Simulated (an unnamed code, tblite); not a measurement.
## A script for Mg₃ZnO₄ (GFN1-xTB)

These are simulated results from tblite 0.8.0, not measurements. The cell began as a database structure and was relaxed with r2SCAN in plane waves (unnamed code). It may be hypothetical. All runs are without spin polarisation.

It is tetragonal, P4/mmm (No. 123); a = 2.987 Å, c = 8.439 Å in the conventional setting, 9.41 Å³ an atom. Mg has 6 O at 2.11 Å; Mg has 6 O at 2.09–2.11 Å; Zn has 6 O at 2.11–2.13 Å; O has 5 Mg at 2.09–2.11 Å and 1 Zn at 2.13 Å; O has 2 Mg at 2.11 Å and 4 Zn at 2.11 Å; O has 6 Mg at 2.11 Å.

tblite solves periodic systems at the zone centre alone, so the script builds a cluster of 3×3×1 conventional cells (72 atoms), which folds in a coarse mesh of k points.

run.py reads:

```python
import json
from ase import Atoms
from ase.build import make_supercell
from ase.units import Bohr, GPa, Hartree
from tblite.interface import Calculator

atoms = Atoms(['Mg', 'Mg', 'Mg', 'Zn', 'O', 'O', 'O', 'O'],
              cell=[[2.98653178, 0.0, 0.0], [0.0, 2.98653178, 0.0], [0.0, 0.0, 8.43889403]],
              scaled_positions=[[0.5, 0.5, 0.750508056], [0.0, 0.0, 0.5], [0.5, 0.5, 0.249491944], [0.0, 0.0, 0.0], [0.0, 0.0, 0.252394314], [0.5, 0.5, 0.0], [0.0, 0.0, 0.747605686], [0.5, 0.5, 0.5]],
              pbc=True)
cluster = make_supercell(atoms, [[3, 0, 0], [0, 3, 0], [0, 0, 1]])
calc = Calculator('GFN1-xTB', cluster.numbers, cluster.positions / Bohr, lattice=cluster.cell[:] / Bohr, periodic=cluster.pbc)
calc.set('temperature', 0.02 / Hartree)
calc.set('max-iter', 150)
res = calc.singlepoint()
levels = res.get('orbital-energies') * Hartree
nv = round(res.get('orbital-occupations').sum() / 2)
cells = len(cluster) // len(atoms)
out = {'energy_per_cell': res.get('energy') * Hartree / cells, 'homo': levels[nv - 1], 'lumo': levels[nv],
       'stress': (-res.get('virial') * Hartree / cluster.get_volume() / GPa).tolist(), 'charges': res.get('charges')[:len(atoms)].tolist(), 'electrons': 2 * nv / cells}
json.dump(out, open('results.json', 'w'))
for key, value in out.items():
    print(key, value)
```

Command: `python run.py`.

The log:

```
------------------------------------------------------------
  cycle        total energy    energy error   density error
------------------------------------------------------------
      1     -178.5609194812  -1.7821948E+02   1.3765917E+00
      2     -194.7798586096  -1.6218939E+01   4.8474992E-01
      3     -194.5604236619   2.1943495E-01   2.8644506E-01
      4     -194.5700195617  -9.5958998E-03   1.7200731E-01
      5     -194.0310624288   5.3895713E-01   1.6075099E-01
      6     -195.7056780784  -1.6746156E+00   4.7435227E-02
      7     -195.7357641730  -3.0086095E-02   2.5682388E-02
      8     -195.6969205130   3.8843660E-02   3.1283073E-02
      9     -195.7419205879  -4.5000075E-02   1.3689614E-02
     10     -195.7429361052  -1.0155173E-03   1.0287427E-02
     11     -195.7465988834  -3.6627783E-03   5.2203614E-03
     12     -195.7467960528  -1.9716935E-04   4.0905954E-03
     13     -195.7468854318  -8.9379002E-05   3.6580455E-03
     14     -195.7472556063  -3.7017447E-04   2.1749538E-03
     15     -195.7474049747  -1.4936840E-04   1.1873863E-03
     16     -195.7474587510  -5.3776366E-05   4.7359669E-04
     17     -195.7474632961  -4.5451120E-06   1.1357477E-04
     18     -195.7474634353  -1.3914158E-07   8.4705431E-05
     19     -195.7474636065  -1.7124407E-07   4.3230170E-05
     20     -195.7474636544  -4.7854940E-08   1.8514270E-05
------------------------------------------------------------

energy_per_cell -591.8399774211415
homo -16.74854563125521
lumo -16.742493094999528
stress [[22.529049491001643, 6.813059439264522e-06, 2.5534364202992126e-05], [6.813059439174484e-06, 22.529049491277146, 2.5534370035614495e-05], [2.553436420291527e-05, 2.5534370035590385e-05, 29.16648582311342]]
charges [0.8035358488031041, 0.7540308615291178, 0.8035258281175663, 0.3898596408372029, -0.7131152665253802, -0.5461250669414914, -0.7130944198455629, -0.7784921420333264]
electrons 32.0
```

The cycle table is in hartree for the whole cluster, and the lines after it are in eV (the energy for one cell). The printed stress is in GPa and positive in compression, and the pressure is its mean diagonal.

GFN1-xTB gives a level spacing of 0.01 eV, too small to call a gap. On the same cell, plane-wave PBE (unnamed code, 8×8×4 k points and the special points) gives a gap of 2.67 eV and r2SCAN a gap of 3.37 eV; on shared hosts these took about 9.2 and 24 core-seconds on the 8-atom cell. Semilocal gaps usually lie below measured ones. This method closes a gap that PBE finds, a failure in kind.

The same script was run on cells scaled at fixed shape and fractional coordinates:

```json
{"volume (Å³/atom)": "8.28", "energy (meV/atom)": "263.7", "pressure (GPa, positive in compression)": "52.91", "gap (eV)": "0.00"}
{"volume (Å³/atom)": "8.84", "energy (meV/atom)": "107.3", "pressure (GPa, positive in compression)": "36.74", "gap (eV)": "0.01"}
{"volume (Å³/atom)": "9.41", "energy (meV/atom)": "0.0", "pressure (GPa, positive in compression)": "24.74", "gap (eV)": "0.01"}
{"volume (Å³/atom)": "9.97", "energy (meV/atom)": "-70.5", "pressure (GPa, positive in compression)": "15.72", "gap (eV)": "0.01"}
{"volume (Å³/atom)": "10.54", "energy (meV/atom)": "-113.2", "pressure (GPa, positive in compression)": "8.85", "gap (eV)": "0.01"}
```

The minimum lies beyond the largest of these volumes.

xTB was fitted mostly to molecules, and a small cluster samples few k points, so gaps, pressures and kinks along a curve can be far from a solid's.
